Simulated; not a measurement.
Set up this calculation, as the native input.

* Task: density of states
* Functional: PBEsol
* Potentials or basis: all-electron LAPW, scalar-relativistic
* Cutoff: 203 eV (chosen from the basis error)
* Basis error allowed: 0.001 eV/atom
* k mesh: 7 × 7 × 7
* Occupations: fermi-dirac, width 0.05 eV
* Spin: collinear spin, ferromagnetic start
* Starting moments: [7.0, 0.0] μB
* Hubbard terms: Ag d U = 2 eV, Gd f U = 2 eV

Crystal: GdAg.

```xyz
2
Lattice="3.6530 0.0000 0.0000 0.0000 3.6530 0.0000 0.0000 0.0000 3.6530" Properties=species:S:1:pos:R:3 pbc="T T T"
Gd    1.8265    1.8265    1.8265
Ag    0.0000    0.0000    0.0000
```

The input as run:

input.yaml

```yaml
crystal:
  lattice:
    - [3.653, 0.0, 0.0]
    - [0.0, 3.653, 0.0]
    - [0.0, 0.0, 3.653]
  atoms:
    - { symbol: Gd, position: [0.5, 0.5, 0.5], spin: 7.0 }
    - { symbol: Ag, position: [0.0, 0.0, 0.0] }
kpoints:
  mp_grid: { grid: [7, 7, 7] }
scf:
  occupations: { method: fermi_dirac, width: 0.05 }
hamiltonian:
  xc: pbesol
  pseudopotentials: { kind: all_electron, lapw: { basis_error: 0.001 } }
  hubbard:
    sites: [{ species: Ag, l: d, u_eff: 2 }, { species: Gd, l: f, u_eff: 2 }]
    double_counting: fll
    projectors: ortho-atomic
magnetization:
  spin_polarized: true
output:
  forces: true
  stress: true
  eigenvalues: true
  dos: { projected: false, de: 0.1, e_range: [-20, 8] }
  hubbard: {}
```

Potentials or basis: all-electron LAPW, scalar-relativistic.

Launch:

```sh
$ dft run input.yaml --threads 2 --pin off --max-ram 6144MiB --backend cpu --events-out ev --progress --plain --runs-dir out
```

Results of the run:

| Quantity | Value |
| --- | --- |
| Pressure | -1.5 GPa |
| Band gap on the k mesh | none (metal or under the smearing width) |
| Net moment | 7.66 μB per cell |
| Absolute moment | 7.67 μB per cell |
| Site moments | Gd +7.36; Ag +0.10 μB |

Caveat: the magnetic state may not be the lowest; an open f shell can end in a state above the lowest; U is the effective U less J, on atomic orbitals that reach past the spheres; spin-orbit coupling is left out, which moves the levels of the heavy elements.

Wall time 75 s on 2 threads of Intel(R) Xeon(R) Processor @ 2.50GHz (Skylake/Cascade Lake), on a shared host, peak memory 0.47 GiB.
